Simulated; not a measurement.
# ZrH: strain energy, fitted

ZrH, P4_2/mmc, a = 3.243 Å, c = 4.982 Å. The structure is a COD entry; whether it is the stable form wasn't checked. The program: r2SCAN, PAW, 500 eV, Γ-centred 16×16×10 mesh on 4 atoms, Gaussian smearing 0.10 eV; no spin polarisation. Series: biaxial strain in the a-b plane, c and atoms relaxed; x is the strain in per cent. y is the free energy over the unstrained cell, V0 = 13.100 Å³/atom.

```
x (%) y (meV/atom)
 -3.0         12.86
 -2.0          5.53
 -1.0          1.34
  0.0          0.00
  1.0             ?
  2.0          4.26
  3.0          9.38
```

Task: Fit y = c2 x² + c3 x³ to the other rows, turn c2 into a modulus, and predict the missing energy.

Result: Least squares on the rows shown. y = 1.234 x² − 0.06567 x³. In eV per unit strain² c2 is 12.34; M is the biaxial modulus (E = M V0 ε²): 12.34 × 160.2 / (13.100) = 151 GPa. The unstrained cell keeps some stress along the strain, worth a slope of -0.08 meV/atom per %, which the form leaves out. At x = 1.0 the fit asked for gives 1.17 meV/atom. The run gave 1.08 meV/atom, so the fit is 0.09 meV/atom too high, within twice the rms miss on the fitted rows (0.08 meV/atom).

Wall-clock times with 4 atoms in the input, where recorded: r2SCAN single point, 33 s; r2SCAN cell relaxation (6 runs), 2 to 3.1 min each. They ran on one thread of Arm Neoverse V1. Each time covers all that its run computed. The hosts were shared with other jobs. The program was a development build.
